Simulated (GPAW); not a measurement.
Runs of GPAW 26.7.0 on InGaAs2. The structure is tetragonal, space group P-4m2 (No. 115). Conventional cell: a = 4.225 Å, b = 4.225 Å, c = 5.962 Å, α = 90.00°, β = 90.00°, γ = 90.00°. Around In (site symmetry -4m2) lie 4 As at 2.65 Å. Around As (site symmetry 2mm) lie 2 Ga at 2.52 Å and 2 In at 2.65 Å. Around Ga (site symmetry -4m2) lie 4 As at 2.52 Å. The cell comes from a database or a generator and needn't be the stable form of this composition.

```tsv
task	level	potentials or basis	spin	cell	k mesh	band path	band points	spin axis theta (degrees)	spin axis phi (degrees)	soc after scf	gap on the mesh (eV)	pressure (GPa)	relaxed volume (Å³/atom)	largest force (eV/Å)
band structure	PBEsol	PAW data sets generated in the run's folder for this functional, pw	SOC, no magnetisation	as given	6 × 6 × 5	GXMGZRAZ,XR,MA	100	90	45	second variation	0.07	-2.5	-	0.05
relaxation of cell and atoms	PBEsol+D3(BJ)+ATM	PAW data sets generated in the run's folder for this functional, pw	off	relaxed	6 × 6 × 4	-	-	-	-	-	none	0.0	24.81	-
band structure	PBEsol	PAW data sets generated in the run's folder for this functional, pw	off	as given	6 × 6 × 5	GXMGZRAZ,XR,MA	100	-	-	-	-	-2.5	-	0.05
relaxation of cell and atoms	PBEsol+D4	PAW data sets generated in the run's folder for this functional, pw	off	relaxed	6 × 6 × 4	-	-	-	-	-	none	0.0	24.97	-
relaxation of cell and atoms	PBEsol+D3	PAW data sets generated in the run's folder for this functional, pw	off	relaxed	6 × 6 × 4	-	-	-	-	-	none	0.0	(b)	-
relaxation of cell and atoms	PBEsol+D3(BJ)	PAW data sets generated in the run's folder for this functional, pw	off	relaxed	6 × 6 × 4	-	-	-	-	-	none	0.0	24.73	-
relaxation of cell and atoms	PBEsol	PAW data sets generated in the run's folder for this functional, pw	off	relaxed	6 × 6 × 4	-	-	-	-	-	none	0.0	(a)	-
```

Alike in all rows: cutoff (eV) 600; smearing fermi-dirac 0.05 eV.

**Question.** Fill in the values left out.

**Answer.** (a) 25.50; (b) 25.00.

Caveats: the real-space grid changes only in steps as the cell moves (some runs); pairwise dispersion overbinds metals, which lowers pressure and volume (some runs); spin-orbit coupling was added after a scalar SCF, so levels and gaps hold it while energy, forces, pressure and moments don't (some runs); this program's spin-orbit splittings come out too wide for heavy elements (some runs); spin-orbit coupling is left out, which moves the levels of the heavy elements (some runs).

A k mesh can miss the band edges, and rows without SOC leave out spin-orbit coupling on As, Ga, In.

A gap of «none» marks a metal or a gap under the smearing width.

Cost: 7 timed runs behind this (inputs of 4 atoms) needed 2.5 to 3.6 min of wall time each (median 3.4 min), on one thread of AMD EPYC 7R43 (Zen 3) or Arm Neoverse V2. Of these: PBEsol band structure (2 runs), 2.5 min each; PBEsol+D3(BJ) cell relaxation, 3.2 min; PBEsol+D3 cell relaxation, 3.4 min; PBEsol+D4 cell relaxation, 3.4 min; PBEsol cell relaxation, 3.6 min. The times give a sense of scale, and aren't a controlled comparison. The hosts were shared, so the times are rough.
